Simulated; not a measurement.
# V (Im-3m): equation of state

How stiff is V in PBEsol, and what volume does it want? The cell is scaled to several volumes.

All numbers are computed with an electronic-structure code; they aren't measurements. Logs are shortened: lines on timing, memory, paths and dates and some standing lists are left out, and cuts for length are marked.

### 1 The crystal as given

The structure is cubic, space group Im-3m (No. 229). The conventional cell has a = 3.029 Å, b = 3.029 Å, c = 3.029 Å, α = 90.00°, β = 90.00°, γ = 90.00°. V (site symmetry m-3m) is surrounded by 8 V at 2.62 Å.

### 2 Equation of state, PBEsol, collinear spin, ferromagnetic start

Potentials or basis: all-electron LAPW, scalar-relativistic.

This step only gathers the single runs of the series.

Results:

```yaml
Equilibrium_volume: "12.94 Å³/atom (rough: see the caveat)"
Bulk_modulus: 194 GPa (rough)
```

Energy against volume, from the lowest point:
| volume (Å³/atom) | energy (meV/atom) |
| --- | --- |
| 13.058 | 0.00 |
| 13.336 | 6.36 |
| 13.613 | 18.96 |
| 13.891 | 37.24 |
| 14.169 | 60.66 |
| 14.447 | 88.71 |
| 14.725 | 120.94 |

Caveat: the minimum lies near or beyond the end of the volumes run; the starting moments weren't kept.

A run of the PBEsol equation of state behind this took 42 s of wall time on 2 threads of Intel Xeon Platinum 8488C (Sapphire Rapids). The host was shared, so the time is rough. The program was a development build.
